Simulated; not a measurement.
# YSi (Cmcm): a series of runs, part 2 of 3

The steps go on from the part before.

## Step 4: Density of states, r2SCAN

The input, input.yaml:

```yaml
crystal:
  lattice:
    - [2.1432990152, -5.2837738283, 0.0]
    - [2.1432990152, 5.2837738283, 0.0]
    - [0.0, 0.0, 3.83365494]
  atoms:
    - { symbol: "Y", position: [0.85937218, 0.14062782, 0.25] }
    - { symbol: "Y", position: [0.14062782, 0.85937218, 0.75] }
    - { symbol: Si, position: [0.57552388, 0.42447612, 0.25] }
    - { symbol: Si, position: [0.42447612, 0.57552388, 0.75] }
hamiltonian:
  xc: r2scan
  pseudopotentials: { kind: paw }
kpoints:
  mp_grid: { grid: [7, 7, 7] }
scf:
  occupations: { method: fermi_dirac, width: 0.05 }
  n_extra_bands: 10
output:
  forces: true
  stress: true
  eigenvalues: true
  dos: { projected: false, de: 0.05, nscf_kmesh: { grid: [11, 11, 11] } }
  write_density: true
  write_potential: true
  elf: true
  volumetric_format: npy
```

Potentials or basis: built-in PAW.

The run is started by

```console
dft run input.yaml --threads 2 --pin off --max-ram 5120MiB --backend cpu --events-out ev --progress --plain --runs-dir out
```

Standard output:

```text
Warning: RAYON_NUM_THREADS=2 ignored (pool sized by the plan → 2); use --threads N
scf.n_extra_bands = 10 over 15 filled bands (N_el = 30.0): the run solves 25 bands
Engine: dft, aarch64-unknown-linux-gnu
Pseudopotentials: kind: paw
Pseudopotential: Y, paw, valence charge 11, recommended cutoff 500 eV (meta_gga), Y.paw
Pseudopotential: Si, paw, valence charge 4, recommended cutoff 500 eV (meta_gga), Si.paw
Functional definition: r2SCAN
  parameter k0 = 0.174
  parameter k1 = 0.065
  parameter a1 = 4.9479
  exchange = r2scan_x(k0 = k0, k1 = k1, a1 = a1)
  correlation = r2scan_c
Crystal: 4 atoms, lattice volume = 86.830 Å³
Basis set: ecut = 500 eV, 2205 PW (Γ), exchange–correlation on 180×180×120 points (64 copies of the dense FFT grid, shifted against one another)
Bands: 25, of which v1, the nominal top of the filled ones, is band 15 counted from 1 (14 counted from 0)
Symmetry: 8 space group operations
Space group: Cmcm (ITA 63), of the structure as read, at distance tolerance 4.4e-5 Å
k-points: 64 of 343
Non-local potential: Y, projectors of the file, l = 0: 3, l = 1: 2, l = 2: 2, l = 3: 1
Non-local potential: Si, projectors of the file, l = 0: 2, l = 1: 2, l = 2: 2
PAW form: soft (Blöchl's): semilocal exchange-correlation on the pseudo side does not see the compensation charge
PAW frozen core: Y, regenerated for the run's functional (the file was generated under x = pbe(κ = 0.804, μ = 0.2195149727645171), c = pbe(β = 0.06672455060314922))
PAW frozen core: Si, regenerated for the run's functional (the file was generated under x = pbe(κ = 0.804, μ = 0.2195149727645171), c = pbe(β = 0.06672455060314922))
PAW one-centre angular grid: Y, 590 points (default); XC on 160 Gauss nodes
PAW one-centre angular grid: Si, 302 points (default); XC on 160 Gauss nodes
Initial density: superposition of atomic densities (neutral atoms: chi_scale 0, normalization atom), corrected by the library's trained network
Initial wavefunctions: pseudopotential atomic-orbital guess
Functional: x = r2scan, c = r2scan; τ floored in thin density (d = 2e-4 eV/Å³)
SCF iter   1: F=—  HF=-9001.129711 eV  |F-HF|=—  |Δ(HF+E_count)|=         —  Δρ=5.02e-3  dr2=2.10e-2  dr2_τ=1.84e-2  ethr=1.77e-3  ⟨swp⟩=5.4  Hψ=7833  notcnv=0  defer=26
preconditioner: auto → Kerker (q_TF=auto, 2.285 Å⁻¹)  [metal: Δε(μ)=0.026 eV  Ē_g=7.751 eV  σ=0.050 eV  W_gap=0.13  n_scr=20 (ndim 8)  ℏωp=14.9 eV  f_vac=0.000  D(μ)=2.59/eV (n_scr^D=24)]
SCF iter   2: F=—  HF=-9001.224048 eV  |F-HF|=—  |Δ(HF+E_count)|=   9.43e-2  Δρ=3.53e-3  dr2=1.28e-2  dr2_τ=1.12e-4  ethr=7.00e-5  ⟨swp⟩=2.0  Hψ=3394  notcnv=0  defer=190
SCF iter   3: F=—  HF=-9001.223935 eV  |F-HF|=—  |Δ(HF+E_count)|=   1.12e-4  Δρ=6.18e-4  dr2=5.91e-4  dr2_τ=1.36e-4  ethr=4.27e-5  ⟨swp⟩=2.1  Hψ=2613  notcnv=0  defer=190
SCF iter   4: F=—  HF=-9001.224142 eV  |F-HF|=—  |Δ(HF+E_count)|=   2.07e-4  Δρ=2.81e-4  dr2=1.48e-4  dr2_τ=1.71e-6  ethr=1.97e-6  ⟨swp⟩=2.4  Hψ=1911  notcnv=0  defer=190
SCF iter   5: F=—  HF=-9001.224151 eV  |F-HF|=—  |Δ(HF+E_count)|=   8.48e-6  Δρ=5.56e-5  dr2=5.65e-6  dr2_τ=1.37e-7  ethr=4.93e-7  ⟨swp⟩=2.0  Hψ=1779  notcnv=0  defer=190
SCF iter   6: F=—  HF=-9001.224154 eV  |F-HF|=—  |Δ(HF+E_count)|=   3.63e-6  Δρ=2.69e-5  dr2=1.26e-6  dr2_τ=1.92e-8  ethr=1.88e-8  ⟨swp⟩=2.2  Hψ=1900  notcnv=0  defer=190
SCF iter   7: F=-9001.224155 eV  HF=-9001.224155 eV  |F-HF|=9.88e-9  |Δ(HF+E_count)|=   2.12e-7  Δρ=4.64e-6  dr2=2.76e-8  dr2_τ=4.28e-10  ethr=3.33e-10  ⟨swp⟩=11.6  Hψ=10801  notcnv=0
SCF 1 converged in 7 iterations: F = -9001.224155 eV  dr2 = 2.76e-8
NSCF: frozen V_eff on 216 k-points
SCF converged after 7 iterations
Free energy (F): -9001.224155 eV
Harris-Foulkes:  -9001.224155 eV  (|F-HF|=9.88e-9)
Internal energy: -9001.203684 eV  (E = F + TS)
E sigma→0 (E₀):  -9001.213919 eV
Entropy (-TS):   -0.020471 eV (-5.118 meV/atom)
Fermi energy:    10.624370 eV
--- Per-component energies (eV) ---
  E_band       = -192.994917
  E_kinetic    = 694.025783
  E_local      = -1184.118372  (includes V_loc(G=0)·N_el)
  E_nonlocal   = 148.377612
  E_hartree    = 385.883739
  E_xc         = -441.731280
  E_vxc        = -547.115733  (∫ρ·V_xc dr)
  E_paw        = -6722.159815  (= ΣΔE_a)
  E_vpaw       = -103.947216  (= ΣTr[D̂ρ^β])
  E_aug_tail   = 0.000016  (compensation charges beyond the density's cutoff)
  E_vtau       = 28.016378  (kinetic-family band-sum trace: ∫τ·v_τ [+ j·A + Jᵃ·Aᵃ] dr)
  E_ewald      = -1881.020594
  E_core_change = -0.460773  (= ΣΔE_core)
  E_smearing   = -0.020471  (= −TS)
  E_closure    = 0.000000  (closes the sum)
  Σ components = -9001.224155   (vs F -9001.224155, Δ=0.00e0)
--- Forces (eV/Å), atoms counted from 1 ---
  atom   1  Y      0.00000000    -0.04344101     0.00000000
  atom   2  Y      0.00000000     0.04344101     0.00000000
  atom   3  Si     0.00000000     0.01036401     0.00000000
  atom   4  Si     0.00000000    -0.01036401     0.00000000
  max |Σ_I F_I| component: 6.94e-18 eV/Å
--- Stress (GPa, compression-positive) ---
        0.122028       0.000000       0.000000
        0.000000      -0.194327       0.000000
        0.000000       0.000000       0.434709
  P = ⅓ Tr σ = 0.1208 GPa (1.208 kbar)
--- Band table (eV; the first three rows and the last of 64) ---
  k-point 0: bands = ["-33.2842", "-33.2220", "-12.8826", "-12.6827", "-12.6202", "-12.6072", "-12.4710", "-12.4444", "-0.4525", "4.2214", "7.5335", "7.9644", "8.7248", "9.2576", "10.8328", "11.3416", "12.5417", "13.3158", "13.3941", "13.7084", "14.0145", "14.1777", "14.3619", "16.0690", "16.3082"]
  k-point 1: bands = ["-33.2791", "-33.2231", "-12.8591", "-12.6744", "-12.6488", "-12.6062", "-12.4919", "-12.4879", "-0.2248", "4.2840", "7.3422", "7.7130", "7.9542", "10.3535", "10.4869", "10.6323", "12.1749", "13.0076", "13.3676", "13.9072", "14.2637", "15.0509", "15.1150", "16.0761", "16.2690"]
  k-point 2: bands = ["-33.2660", "-33.2271", "-12.7949", "-12.7078", "-12.6535", "-12.6062", "-12.6011", "-12.5373", "0.4346", "3.9720", "6.4078", "7.9670", "8.1217", "9.3641", "9.7159", "10.5884", "12.4551", "12.9227", "13.5057", "14.3747", "14.7451", "15.8418", "15.9208", "16.4431", "16.4757"]
  k-point 63: bands = ["-33.2444", "-33.2412", "-12.8903", "-12.8702", "-12.6423", "-12.6018", "-12.5103", "-12.4903", "1.7267", "2.9931", "5.9418", "7.0985", "8.5438", "8.9538", "10.1743", "10.7980", "11.9974", "12.6034", "12.8261", "13.1131", "14.8179", "15.1929", "16.2511", "16.9632", "17.9615"]
```

rho_z.tsv:

```text
# z_ang	rho[e/angstrom^3]
# format = dft-planar-average/11
# lattice	2.143299015	-5.283773828	0.000000000
# lattice	2.143299015	5.283773828	0.000000000
# lattice	0.000000000	0.000000000	3.833654940
# sites	4
# site	39	2.143299015	-3.797682639	0.958413735
# site	39	2.143299015	3.797682639	2.875241205
# site	14	2.143299015	-0.798102201	0.958413735
# site	14	2.143299015	0.798102201	2.875241205
0.000000	2.210776e-1
0.127788	2.325871e-1
0.255577	2.653514e-1
0.383365	3.134749e-1
0.511154	3.662653e-1
0.638942	4.110480e-1
[... 22 lines left out ...]
3.578078	2.653514e-1
3.705866	2.325871e-1
```

It took 20 s on 2 threads of Arm Neoverse V1, shared host; peak memory 0.75 GiB.

What came out:

* Free energy: -9001.2242 eV
* Pressure: 0.1 GPa
* Largest force: 0.043 eV/Å
* Band gap on the k mesh: none (metal or under the smearing width)
* Density of states at the Fermi level: 1.95 states/eV per cell

Forces on the atoms (eV/Å):
```
Y    0.000 -0.043  0.000
Y    0.000  0.043  0.000
Si   0.000  0.010  0.000
Si   0.000 -0.010  0.000
```

Stress tensor (GPa, compression positive):
```
 0.12  0.00  0.00
 0.00 -0.19  0.00
 0.00  0.00  0.43
```

States per cell in windows of 1 eV (zero at the Fermi level; states under -8 eV left out):
```tsv
from (eV)	total
-8.0	0.55
-7.0	1.13
-6.0	0.17
-5.0	1.18
-4.0	1.99
-3.0	3.42
-2.0	1.40
-1.0	2.11
0.0	1.87
1.0	1.94
2.0	3.33
3.0	3.87
4.0	3.58
5.0	4.19
6.0	1.06
7.0	0.05
```

Caveat: the PAW data sets come from PBE, with cores solved anew for the run's functional, which leaves a small shift of forces and pressure.

## Step 5: Single point, PBE, 20.41 Å³/atom (volume scaled by 0.94)

The input, input.yaml:

```yaml
crystal:
  lattice:
    - [2.0995459421, -5.1759114438, 0.0]
    - [2.0995459421, 5.1759114438, 0.0]
    - [0.0, 0.0, 3.7553951248]
  atoms:
    - { symbol: "Y", position: [0.85937218, 0.14062782, 0.25] }
    - { symbol: "Y", position: [0.14062782, 0.85937218, 0.75] }
    - { symbol: Si, position: [0.57552388, 0.42447612, 0.25] }
    - { symbol: Si, position: [0.42447612, 0.57552388, 0.75] }
hamiltonian:
  xc: pbe
  pseudopotentials: { kind: nc, accuracy: standard }
kpoints:
  mp_grid: { grid: [7, 7, 7] }
scf:
  occupations: { method: fermi_dirac, width: 0.05 }
output:
  forces: true
  stress: true
  eigenvalues: true
```

Potentials or basis: PseudoDojo standard (PBE files).

The run is started by

```console
dft run input.yaml --threads 2 --pin off --max-ram 5120MiB --backend cpu --events-out ev --progress --plain --runs-dir out
```

Standard output:

```text
Warning: RAYON_NUM_THREADS=2 ignored (pool sized by the plan → 2); use --threads N
[... 1 set-up line as earlier in the session ...]
Pseudopotentials: kind: nc
Pseudopotential: Y, nc, valence charge 11, recommended cutoff 979.609905 eV (normal), Y.nc.paw (PseudoDojo's, or run here from an input of PseudoDojo's; its table is named by hamiltonian.pseudopotentials.accuracy)
Pseudopotential: Si, nc, valence charge 4, recommended cutoff 489.804952 eV (normal), Si.nc.paw (PseudoDojo's, or run here from an input of PseudoDojo's; its table is named by hamiltonian.pseudopotentials.accuracy)
Functional definition: PBE
  parameter kappa = 0.804
  parameter beta = 0.06672455060314922
  exchange = pbe_x(kappa = kappa, mu = beta*pi^2/3)
  correlation = pbe_c(beta = beta)
Crystal: 4 atoms, lattice volume = 81.620 Å³
Basis set: ecut = 979.609905 eV, 5687 PW (Γ), exchange–correlation on 120×120×80 points (8 copies of the dense FFT grid, shifted against one another)
Bands: 19, of which v1, the nominal top of the filled ones, is band 15 counted from 1 (14 counted from 0)
[... 1 set-up line as earlier in the session ...]
Space group: Cmcm (ITA 63), of the structure as read, at distance tolerance 4.3e-5 Å
k-points: 64 of 343
Non-local potential: Y, projectors of the file, l = 0: 2, l = 1: 2, l = 2: 2
[... 1 set-up line as earlier in the session ...]
Initial density: superposition of atomic densities (chi_scale 0.1, normalization cell, long waves kept (reshape's long-wave potential 0.00 eV rms))
[... 1 set-up line as earlier in the session ...]
Functional: x = pbe(κ = 0.804, μ = 0.2195149727645171), c = pbe(β = 0.06672455060314922)
SCF iter   1: F=—  HF=-2454.032546 eV  |F-HF|=—  |Δ(HF+E_count)|=         —  Δρ=1.98e-2  dr2=2.79e-1  ethr=3.10e-3  ⟨swp⟩=6.3  Hψ=6892  notcnv=0
preconditioner: auto → Kerker (q_TF=auto, 2.309 Å⁻¹)  [metal: Δε(μ)=0.014 eV  Ē_g=5.771 eV  σ=0.050 eV  W_gap=0.07  n_scr=12 (ndim 8)  ℏωp=15.4 eV  f_vac=0.000  D(μ)=2.91/eV (n_scr^D=26)]
SCF iter   2: F=—  HF=-2454.007509 eV  |F-HF|=—  |Δ(HF+E_count)|=   2.50e-2  Δρ=1.26e-2  dr2=1.17e-1  ethr=9.31e-4  ⟨swp⟩=1.0  Hψ=1732  notcnv=0
SCF iter   3: F=—  HF=-2453.988489 eV  |F-HF|=—  |Δ(HF+E_count)|=   1.90e-2  Δρ=9.62e-4  dr2=5.64e-4  ethr=3.90e-4  ⟨swp⟩=3.8  Hψ=2155  notcnv=0
SCF iter   4: F=—  HF=-2453.988558 eV  |F-HF|=—  |Δ(HF+E_count)|=   6.88e-5  Δρ=2.03e-4  dr2=3.73e-5  ethr=1.88e-6  ⟨swp⟩=2.2  Hψ=2134  notcnv=0
SCF iter   5: F=—  HF=-2453.988551 eV  |F-HF|=—  |Δ(HF+E_count)|=   6.87e-6  Δρ=4.60e-5  dr2=2.26e-6  ethr=1.24e-7  ⟨swp⟩=2.1  Hψ=1870  notcnv=0
SCF iter   6: F=—  HF=-2453.988551 eV  |F-HF|=—  |Δ(HF+E_count)|=   1.96e-7  Δρ=8.94e-6  dr2=1.07e-7  ethr=7.55e-9  ⟨swp⟩=2.7  Hψ=1914  notcnv=0
SCF iter   7: F=-2453.988551 eV  HF=-2453.988551 eV  |F-HF|=3.10e-10  |Δ(HF+E_count)|=   1.30e-8  Δρ=1.29e-6  dr2=1.39e-9  ethr=3.33e-10  ⟨swp⟩=7.0  Hψ=6047  notcnv=0
SCF 1 converged in 7 iterations: F = -2453.988551 eV  dr2 = 1.39e-9
SCF converged after 7 iterations
Free energy (F): -2453.988551 eV
Harris-Foulkes:  -2453.988551 eV  (|F-HF|=3.10e-10)
Internal energy: -2453.965234 eV  (E = F + TS)
E sigma→0 (E₀):  -2453.976892 eV
Entropy (-TS):   -0.023316 eV (-5.829 meV/atom)
Fermi energy:    11.408492 eV
--- Per-component energies (eV) ---
  E_band       = -144.758532
  E_kinetic    = 720.542933
  E_local      = -1339.461142  (includes V_loc(G=0)·N_el)
  E_nonlocal   = 263.527992
  E_hartree    = 344.123430
  E_xc         = -522.478697
  E_vxc        = -477.614646  (∫ρ·V_xc dr)
  E_ewald      = -1920.219751
  E_smearing   = -0.023316  (= −TS)
  E_closure    = -0.000000  (closes the sum)
  Σ components = -2453.988551   (vs F -2453.988551, Δ=0.00e0)
--- Forces (eV/Å), atoms counted from 1 ---
  atom   1  Y     -0.00000000     0.06775116     0.00000000
  atom   2  Y      0.00000000    -0.06775116    -0.00000000
  atom   3  Si     0.00000000    -0.08491734    -0.00000000
  atom   4  Si    -0.00000000     0.08491734     0.00000000
  max |Σ_I F_I| component: 1.39e-17 eV/Å
--- Stress (GPa, compression-positive) ---
        6.061141       0.000000      -0.000000
        0.000000       6.085705       0.000000
       -0.000000       0.000000       6.669699
  P = ⅓ Tr σ = 6.2722 GPa (62.722 kbar)
--- Band table (eV; the first three rows and the last of 64) ---
  k-point 0: bands = ["-30.6409", "-30.5625", "-10.9710", "-10.7428", "-10.6640", "-10.6510", "-10.4717", "-10.4500", "0.7445", "5.3163", "8.5677", "8.9678", "9.7157", "9.9999", "11.6272", "12.2355", "13.2490", "14.0707", "14.1140"]
  k-point 1: bands = ["-30.6346", "-30.5638", "-10.9428", "-10.7327", "-10.6985", "-10.6498", "-10.5077", "-10.4923", "0.9735", "5.4019", "8.2930", "8.7563", "8.9375", "11.1059", "11.3509", "11.4220", "12.9255", "13.9057", "14.1001"]
  k-point 2: bands = ["-30.6180", "-30.5690", "-10.8655", "-10.7693", "-10.7075", "-10.6499", "-10.6399", "-10.5526", "1.6332", "5.1461", "7.3531", "8.9030", "9.1790", "10.2153", "10.5384", "11.3610", "13.2454", "13.7995", "14.2665"]
  k-point 63: bands = ["-30.5909", "-30.5868", "-10.9847", "-10.9607", "-10.6939", "-10.6448", "-10.5241", "-10.4994", "2.9229", "4.1826", "6.9752", "8.1356", "9.4889", "9.8500", "10.9505", "11.5394", "12.6806", "13.4018", "13.5299"]
```

Wall time 7.6 s (2 threads of Arm Neoverse V1, shared host); peak memory 0.56 GiB.

Results:

| Property | Result |
| --- | --- |
| Free energy | -2453.9886 eV |
| Pressure | 6.3 GPa |
| Largest force | 0.085 eV/Å |
| Band gap on the k mesh | none (metal or under the smearing width) |

## Step 6: Single point, PBE, 20.84 Å³/atom (volume scaled by 0.96)

Changes to input.yaml since step 5:

```diff
@@ -2,5 +2,5 @@
   lattice:
-    - [2.0995459421, -5.1759114438, 0.0]
-    - [2.0995459421, 5.1759114438, 0.0]
-    - [0.0, 0.0, 3.7553951248]
+    - [2.1143319641, -5.2123627254, 0.0]
+    - [2.1143319641, 5.2123627254, 0.0]
+    - [0.0, 0.0, 3.7818424407]
   atoms:
```

Potentials or basis: PseudoDojo standard (PBE files).

The run is started by

```console
dft run input.yaml --threads 2 --pin off --max-ram 5120MiB --backend cpu --events-out ev --progress --plain --runs-dir out
```

It took 8.3 s on 2 threads of Arm Neoverse V1, shared host; peak memory 0.56 GiB.

It converged, with:

```yaml
Free_energy: -2454.0437 eV
Pressure: 3.9 GPa
Largest_force: 0.069 eV/Å
Band_gap_on_the_k_mesh: none (metal or under the smearing width)
```

(Part 2 of 3 ends here.)
